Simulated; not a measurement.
# Two states of CuF2

```
Cu F
1.0
     4.24318    0.00000    3.32796
     0.00000    4.58190    0.00000
     5.02154    0.00000   -3.32796
Cu F
4 8
Direct
  0.00000 0.00000 0.00000
  0.50000 0.00000 0.50000
  0.00000 0.50000 0.50000
  0.50000 0.50000 0.00000
  0.17200 0.30000 0.12800
  0.67200 0.30000 0.62800
  0.32800 0.80000 0.87200
  0.82800 0.80000 0.37200
  0.32800 0.70000 0.37200
  0.82800 0.70000 0.87200
  0.17200 0.20000 0.62800
  0.67200 0.20000 0.12800
```

Method: r2SCAN; PAW, plane waves to 500 eV, 4×4×3 (shifted by 0.5, 0.5, 0 steps) mesh, gaussian occupations (width 0.2349 eV), atoms fixed.

State A: Cu1 up, Cu2 up, Cu3 up, Cu4 up (collinear spin). State B: Cu1 down, Cu2 up, Cu3 down, Cu4 up (collinear spin).

Compare the two self-consistent states.

State B is lower by 8.2 meV an atom at zero smearing.

| state | free energy (meV/atom) | largest moment in a small sphere (μB) | net moment (μB/cell) | gap on mesh (eV) | pressure (GPa) | largest force (eV/Å) |
| --- | --- | --- | --- | --- | --- | --- |
| A | 8.1 | 0.79 | 4.00 | 0.78 | -3.3 | 0.19 |
| B | 0.0 | 0.75 | 0.00 | 1.31 | -3.7 | 0.25 |

Origin: a database entry at a rescaled volume. Caveats: wide smearing; an odd or shifted mesh can miss the band edges, so this level's true gap may be smaller.

Time and hardware: of two timed runs behind this (inputs of 12 atoms), the shorter took 67 s of wall time and the longer 2.5 min, on 2 threads (processor not recorded). The program was a development build.
